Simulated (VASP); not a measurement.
# TaS2 in VASP: phonons with LDA

Aim: the phonons of TaS2 with LDA.

Everything below comes from runs of VASP 6.6.1. Logs are shortened: lines on timing, memory, paths and dates and some standing lists are left out, and cuts for length are marked.

### 1 The structure

The cell holds a slab with vacuum, 3 atoms: a = 3.276 Å, b = 3.276 Å, c = 21.605 Å, α = 90.00°, β = 90.00°, γ = 120.00°.

### 2 Phonons, LDA

The input, POSCAR:

```
TaS2
1.0
    3.2762712683      0.0000000000      0.0000000000
   -1.6381356341      2.8373341496     -0.0000000000
    0.0000000000     -0.0000000000     21.6053250685
  Ta              S
     1     2
Direct
     0.0000000000000000    0.0000000000000000    0.5000000000000000
     0.3333333329999988    0.6666666670000012    0.4282033740507876
     0.3333333329999988    0.6666666670000012    0.5717966259492123
```

The input, INCAR.step1:

```
  ALGO = Fast
  DIPOL = 0.5 0.5 0.500
  EDIFF = 1E-8
  EDIFFG = -0.002
  ENCUT = 600
  GGA = CA
  IBRION = 2
  IDIPOL = 3
  ISIF = 2
  ISMEAR = 0
  LASPH = T
  LCHARG = F
  LDIPOL = T
  LREAL = F
  LWAVE = F
  NELM = 80
  NSW = 40
  PREC = Accurate
  SIGMA = 0.05
```

The input, INCAR.step2:

```
  ALGO = Fast
  DIPOL = 0.5 0.5 0.500
  EDIFF = 1E-8
  ENCUT = 600
  GGA = CA
  IBRION = 6
  IDIPOL = 3
  ISIF = 2
  ISMEAR = 0
  LASPH = T
  LCHARG = F
  LDIPOL = T
  LREAL = F
  LWAVE = F
  NELM = 80
  NFREE = 2
  NSW = 1
  POTIM = 0.015
  PREC = Accurate
  SIGMA = 0.05
```

The input, KPOINTS:

```
k-points
0
Gamma
  12 12 1
```

Potentials or basis: VASP PAW LDA potentials, release 64 (Ta_pv, S).

The run is started by

```console
$ cat potpaw_LDA.64/Ta_pv/POTCAR potpaw_LDA.64/S/POTCAR > POTCAR
$ cp INCAR.step1 INCAR
$ mpirun -np 1 vasp_std > vasp.out
$ cp CONTCAR POSCAR
$ cp INCAR.step2 INCAR
$ mpirun -np 1 vasp_std > vasp.out
```

OUTCAR:

```text
EDIFF = 1E-8
   ENCUT = 600
   GGA = CA
   IBRION = 6
   ISIF = 2
   ISMEAR = 0
   LASPH = T
   LREAL = F
   NELM = 80
   NFREE = 2
   NSW = 1
   POTIM = 0.015
   PREC = Accurate

 ion  position               nearest neighbor table
   1  0.000  0.000  0.500-   2 2.45   3 2.45   2 2.45   3 2.45   2 2.45   3 2.45
   2  0.333  0.667  0.428-   1 2.45   1 2.45   1 2.45
   3  0.333  0.667  0.572-   1 2.45   1 2.45   1 2.45

  LATTYP: Found a hexagonal cell.
 ALAT       =     3.2762712683
 C/A-ratio  =     6.5944860175

  Lattice vectors:

 A1 = (   3.2762712683,   0.0000000000,   0.0000000000)
 A2 = (  -1.6381356341,   2.8373341496,   0.0000000000)
 A3 = (   0.0000000000,   0.0000000000,  21.6053250685)

Analysis of symmetry for initial positions (statically):
=====================================================================
 Subroutine PRICEL returns:
 Original cell was already a primitive cell.

 Routine SETGRP: Setting up the symmetry group for a
 hexagonal supercell.

 Subroutine GETGRP returns: Found 12 space group operations
 (whereof 12 operations were pure point group operations)
 out of a pool of 24 trial point group operations.

The static configuration has the point symmetry D_3h.

Analysis of symmetry for dynamics (positions and initial velocities):
=====================================================================
 Subroutine PRICEL returns:
 Original cell was already a primitive cell.

 Routine SETGRP: Setting up the symmetry group for a
 hexagonal supercell.

 Subroutine GETGRP returns: Found 12 space group operations
 (whereof 12 operations were pure point group operations)
 out of a pool of 24 trial point group operations.

The dynamic configuration has the point symmetry D_3h.

 Subroutine INISYM returns: Found 12 space group operations
 (whereof 12 operations are pure point group operations),
 and found     1 'primitive' translations

----------------------------------------------------------------------------------------

                                     Primitive cell

  volume of cell :     200.8404

  direct lattice vectors                    reciprocal lattice vectors
     3.276271268  0.000000000  0.000000000     0.305225031  0.176221754  0.000000000
    -1.638135634  2.837334150  0.000000000     0.000000000  0.352443508  0.000000000
     0.000000000  0.000000000 21.605325069     0.000000000  0.000000000  0.046284886

  length of vectors
     3.276271268  3.276271270 21.605325069     0.352443508  0.352443508  0.046284886

  position of ions in fractional coordinates (direct lattice)
     0.000000000  0.000000000  0.500000000
     0.333333333  0.666666667  0.428209386
     0.333333333  0.666666667  0.571790614

  ion indices of the primitive-cell ions
   primitive index   ion index
                 1           1
                 2           2
                 3           3

----------------------------------------------------------------------------------------

 KPOINTS: k-points

Automatic generation of k-mesh.
 Grid dimensions read from file:
 generate k-points for:   12   12    1

 Generating k-lattice:

  Cartesian coordinates                     Fractional coordinates (reciprocal lattice)
     0.025435419  0.014685146  0.000000000     0.083333333 -0.000000000  0.000000000
[... 100 lines left out ...]
  ext. energy  EPLUGINS =         0.00000000
  ---------------------------------------------------
  free energy    TOTEN  =       -25.41780394 eV

  energy without entropy =      -25.41573643  energy(sigma->0) =      -25.41677019

------------------------ aborting loop because EDIFF is reached ----------------------------------------

  FORCE on cell =-STRESS in cart. coord.  units (eV):
  Direction    XX          YY          ZZ          XY          YZ          ZX
  --------------------------------------------------------------------------------------
  -------------------------------------------------------------------------------------
  Total       -0.0268756     -0.0268756     -0.0070250     -0.0000000      0.0000000      0.0000000
  in kB       -0.2143963     -0.2143963     -0.0560409     -0.0000000      0.0000000      0.0000000
  external PRESSURE =      -0.1616111 kB  Pullay stress =       0.0000000 kB
[... 248 lines left out ...]
 number of electron      23.0000002 magnetization

------------------------ aborting loop because EDIFF is reached ----------------------------------------

 vacuum level on the upper side and lower side of the slab       (xc-potential included)         0.003        -0.033

  FORCE on cell =-STRESS in cart. coord.  units (eV):
  Direction    XX          YY          ZZ          XY          YZ          ZX
  --------------------------------------------------------------------------------------
  -------------------------------------------------------------------------------------
  Total        0.1293449      0.1293449      0.4292203      0.0000000      0.0000000     -0.0000000
  in kB        1.0318313      1.0318313      3.4240468      0.0000000      0.0000000     -0.0000000
  external PRESSURE =       1.8292364 kB  Pullay stress =       0.0000000 kB
[... 18 lines left out ...]
  FREE ENERGIE OF THE ION-ELECTRON SYSTEM (eV)
  ---------------------------------------------------
  free  energy   TOTEN  =       -25.4160679378 eV

  energy  without entropy=      -25.4138428985  energy(sigma->0) =      -25.41495542

 dipolmoment           0.000000      0.000000      0.001917 electrons x Angstroem

--------------------------------------- Ionic step        9  -------------------------------------------

 number of electron      23.0000001 magnetization

 dipolmoment           0.000000      0.000000     -0.001867 electrons x Angstroem

 Free energy of the ion-electron system (eV)
  ---------------------------------------------------
  ext. energy  EPLUGINS =         0.00000000
  ---------------------------------------------------
  free energy    TOTEN  =       -25.41607939 eV

  energy without entropy =      -25.41407098  energy(sigma->0) =      -25.41507518

 E-fermi :  -3.0939     XC(G=0):  -3.5218

 val. band max:       -3.0989875316   @ k =   0.2500   0.0000   0.0000
 cond. band min:      -3.0188745039   @ k =   0.3333   0.1667   0.0000
 fundamental gap:      0.0801130277
 Fermi energy:        -3.0939218630

 k-point     1 :       0.0000    0.0000    0.0000
  band No.  band energies     occupation
      1     -37.2841      2.00000
      2     -37.1273      2.00000
      3     -37.1273      2.00000
      4     -17.1503      2.00000
      5     -15.4999      2.00000
      6      -8.7699      2.00000
      7      -5.4481      2.00000
      8      -5.4481      2.00000
      9      -4.6600      2.00000
     10      -4.2489      2.00000
     11      -4.2489      2.00000
     12      -2.1319      0.00000
     13       0.3480      0.00000
     14       0.3533      0.00000
[... 313 lines left out ...]
      4     -14.9697      2.00000
      5     -14.8299      2.00000
      6      -8.1766      2.00000
      7      -7.8162      2.00000
      8      -7.0112      2.00000
      9      -6.4888      2.00000
     10      -5.7861      2.00000
     11      -4.8379      2.00000
     12      -2.3508      0.00000
     13      -0.5395      0.00000
     14       1.1761      0.00000
     15       1.8640      0.00000

------------------------ aborting loop because EDIFF is reached ----------------------------------------

 vacuum level on the upper side and lower side of the slab       (xc-potential included)        -0.077        -0.042

  FORCE on cell =-STRESS in cart. coord.  units (eV):
  Direction    XX          YY          ZZ          XY          YZ          ZX
  --------------------------------------------------------------------------------------
  -------------------------------------------------------------------------------------
  Total       -0.1740554     -0.1740554     -0.4441291     -0.0000000     -0.0000000      0.0000000
  in kB       -1.3885035     -1.3885035     -3.5429801     -0.0000000     -0.0000000      0.0000000
  external PRESSURE =      -2.1066624 kB  Pullay stress =       0.0000000 kB
[... 18 lines left out ...]
  FREE ENERGIE OF THE ION-ELECTRON SYSTEM (eV)
  ---------------------------------------------------
  free  energy   TOTEN  =       -25.4160793912 eV

  energy  without entropy=      -25.4140709750  energy(sigma->0) =      -25.41507518

 INTERNAL STRAIN TENSORS FROM DISPLACED ATOMS
 ============================================

 INTERNAL STRAIN TENSOR FOR ION    1 for displacements in x,y,z  (eV/Angst):
          X           Y           Z          XY          YZ          ZX
  --------------------------------------------------------------------------------
  x    -0.00000     0.00000    -0.00000    -8.12219     0.00000     0.00000
  y    -8.12219     8.12219     0.00000     0.00000     0.00000     0.00000
  z     0.00000     0.00000     0.00000     0.00000     0.00000     0.00000

 INTERNAL STRAIN TENSOR FOR ION    3 for displacements in x,y,z  (eV/Angst):
          X           Y           Z          XY          YZ          ZX
  --------------------------------------------------------------------------------
  x     0.00000    -0.00000     0.00000     4.12820    -0.00000    -9.73478
  y     4.12820    -4.12820     0.00000    -0.00000    -9.73478    -0.00000
  z   -10.11334   -10.11334   -29.11165    -0.00000    -0.00000    -0.00000

 Eigenvectors and eigenvalues of the dynamical matrix
 ----------------------------------------------------

   1 f  =   11.956417 THz    75.124384 2PiTHz  398.823144 cm-1    49.447746 meV
             X         Y         Z           dx          dy          dz
      0.000000  0.000000 10.802663    -0.000000   -0.000000   -0.000000
     -0.000000  1.891556  9.251603     0.000000    0.000000   -0.707107
     -0.000000  1.891556 12.353722     0.000000    0.000000    0.707107
[... 43 lines left out ...]
   9 f/i=    0.007014 THz     0.044068 2PiTHz    0.233949 cm-1     0.029006 meV
             X         Y         Z           dx          dy          dz
      0.000000  0.000000 10.802663    -0.007313   -0.858824    0.000000
     -0.000000  1.891556  9.251603    -0.003084   -0.362180    0.000000
     -0.000000  1.891556 12.353722    -0.003084   -0.362180    0.000000

 ELASTIC MODULI CONTR FROM IONIC RELAXATION (kBar)
 Direction    XX          YY          ZZ          XY          YZ          ZX
 --------------------------------------------------------------------------------
 XX        -121.2710    -52.7347   -250.4411     -0.0000     -0.0000      0.0000
 YY         -52.7347   -121.2710   -250.4411     -0.0000     -0.0000      0.0000
 ZZ        -250.4411   -250.4411   -720.9042     -0.0000     -0.0000      0.0000
 XY          -0.0000     -0.0000     -0.0000    -34.2681     -0.0000     -0.0000
 YZ          -0.0000     -0.0000     -0.0000     -0.0000   -240.7057     -0.0000
 ZX           0.0000      0.0000      0.0000     -0.0000     -0.0000   -240.7056
 --------------------------------------------------------------------------------

 vacuum level on the upper side and lower side of the slab         2.990         3.026
```

It took 30 min on 1 thread of Intel Xeon Platinum 8259CL at 2.50GHz (Skylake/Cascade Lake), shared host; peak memory 0.6 GiB.

Results:

```
Highest phonon frequency at Γ, LO-TO splitting left out : 399 cm⁻¹
```

Phonon frequencies in cm⁻¹ (negative: imaginary):
```tsv
q point	frequencies
(0.000, 0.000, 0.000)	0 0 0 231 231 298 298 371 399
```

Spin-orbit coupling is left out, which matters for the levels of Ta.
